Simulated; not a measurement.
# RbCl: how the settings move a single-point run

Aim: see which settings change the result for RbCl, by how much, and at what cost.

Method: reference: DFT, PBE, all-electron LAPW, scalar-relativistic.

1 further run of the same task is left out (it didn't finish). Runs told in other sessions of the task aren't counted.

## 1. The structure to begin with

Symmetry: I4/mmm, No. 139, tetragonal system. The conventional cell has a = 4.585 Å, b = 4.585 Å, c = 6.679 Å, α = 90.00°, β = 90.00°, γ = 90.00°. Rb (site symmetry 4/mmm) is surrounded by 6 Cl at 3.24 to 3.34 Å. Around Cl (site symmetry 4/mmm) lie 6 Rb at 3.24 to 3.34 Å.

Coordinates:

```cif
data_structure
_symmetry_space_group_name_H-M 'I4/mmm'
_symmetry_Int_Tables_number 139
_cell_length_a 4.5845
_cell_length_b 4.5845
_cell_length_c 6.6790
_cell_angle_alpha 90.000
_cell_angle_beta 90.000
_cell_angle_gamma 90.000
_cell_volume 140.38
loop_
_atom_site_label
_atom_site_type_symbol
_atom_site_symmetry_multiplicity
_atom_site_Wyckoff_symbol
_atom_site_fract_x
_atom_site_fract_y
_atom_site_fract_z
_atom_site_occupancy
Rb1 Rb 2 a 0.00000 0.00000 0.00000 1
Cl1 Cl 2 b 0.50000 0.50000 0.00000 1
```

## 2. The reference run

Contents of input.yaml:

```yaml
crystal:
  lattice:
    - [0.0, 3.2417430558, 3.33948]
    - [3.2417430558, 0.0, 3.33948]
    - [3.2417430558, 3.2417430558, 0.0]
  atoms:
    - { symbol: Rb, position: [0.0, 0.0, 0.0] }
    - { symbol: Cl, position: [0.5, 0.5, 0.5] }
kpoints:
  mp_grid: { grid: [7, 7, 7] }
scf:
  occupations: { method: fermi_dirac, width: 0.02 }
hamiltonian:
  xc: pbe
  pseudopotentials: { kind: all_electron, lapw: { basis_error: 0.001 } }
output:
  forces: true
  stress: true
  eigenvalues: true
```

Launch:

```
$ dft run input.yaml --threads 1 --pin off --max-ram 2048MiB --backend cpu --events-out ev --progress --plain --runs-dir out
```

## 3. Changed: occupations.method tetrahedron, width left out

Edit input.yaml of step 2 so:

```diff
@@ -11,3 +11,3 @@
 scf:
-  occupations: { method: fermi_dirac, width: 0.02 }
+  occupations: { method: tetrahedron }
 hamiltonian:
```

**Question.** What will these runs give? Wanted: for each run, ending; energy change; pressure; gap; force.

As calculated:

```tsv
run	ending	energy change	pressure (GPa)	gap (eV)	force (eV/Å)	cycles	time
reference	converged	0	1.2	5.03	0.00	7	6.7 s
1: occupations.method tetrahedron, width left out	converged	0.0 meV/atom (σ→0)	1.2	5.03	0.00	7	6.7 s
```

Residual by cycle in the longest SCF loop of each run; runs are numbered as in the table. The quantity is the density residual dr2, in eV.

```tsv
cycle	reference	run 1
1	0.552	0.552
2	0.0212	0.0212
3	0.0129	0.0129
4	0.00232	0.00232
5	1.1e-4	1.1e-4
6	2.0e-6	2.0e-6
7	1.6e-8	1.6e-8
```

What this shows: The changed input (smearing) leaves the energy the same to the digits printed.

The gaps are Kohn-Sham values of a semilocal functional, not quasiparticle or optical gaps. Such gaps usually fall short of the measured ones.

Timing: 3 timed runs behind this (inputs of 2 atoms; 1 unconverged or failed) lasted 6.7 s to 2.2 min of wall time each, on one thread of Arm Neoverse V1. The hosts were shared, and the program was a development build.
